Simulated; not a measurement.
## CoGe: moving Ge off its site

CoGe, P2_13, a = 4.568 Å. The structure is a Materials Project entry; whether it is the stable form wasn't checked. The program: PBEsol, PAW, 420 eV, Γ-centred 10×10×10 mesh on 8 atoms, Gaussian smearing 0.15 eV; no spin polarisation.

```
CELL_PARAMETERS angstrom
4.56754 0.00000 0.00000
0.00000 4.56754 0.00000
0.00000 0.00000 4.56754
ATOMIC_POSITIONS crystal
Co 0.13832 0.13832 0.13832
Co 0.36168 0.86168 0.63832
Co 0.63832 0.36168 0.86168
Co 0.86168 0.63832 0.36168
Ge 0.84006 0.84006 0.84006
Ge 0.65994 0.15994 0.34006
Ge 0.34006 0.65994 0.15994
Ge 0.15994 0.34006 0.65994
```

Atom 5 (Ge) moves by x along the unit vector (0.577, 0.577, 0.577), with its periodic images; all else is held. y is the free energy of the cell over the start, F the force along the path summed over the moved atoms.

```tsv
x (Å)	y (meV)	F (eV/Å)
-0.1000	?	?
-0.0667	33.4	1.00
-0.0333	8.3	0.50
0.0000	0.0	0.00
0.0333	8.5	-0.51
0.0667	34.3	-1.03
0.1000	77.7	-1.57
```

Q: Fit y = c2 x² + c3 x³ + c4 x⁴ to the energies of the other rows, give the force constant, and predict energy and force of the missing row.

A: Least squares on the rows shown. y = 7596 x² + 1515 x³ + 2260 x⁴. The force constant is 2 c2 = 15.2 eV/Å² (for all images moving together, not for a lone atom). The force −dy/dx at the missing row is 1.48 eV/Å (computed 1.50). At x = -0.1000 the fit asked for gives 74.7 meV. The run gave 75.1 meV, so the fit is 0.4 meV too low, a small miss on the scale of the series.

Time and hardware: 7 of the runs behind this (PBEsol single point; inputs of 8 atoms) needed 26 to 35 s of wall time each (median 26 s), on 2 threads of Arm Neoverse V1 or Intel Xeon 6975P-C (Granite Rapids). Launch command: `dft run input.yaml --threads 2 --pin off --max-ram 5120MiB --backend cpu --events-out ev --progress --plain --runs-dir out`. The hosts were shared with other jobs. The program was a development build.
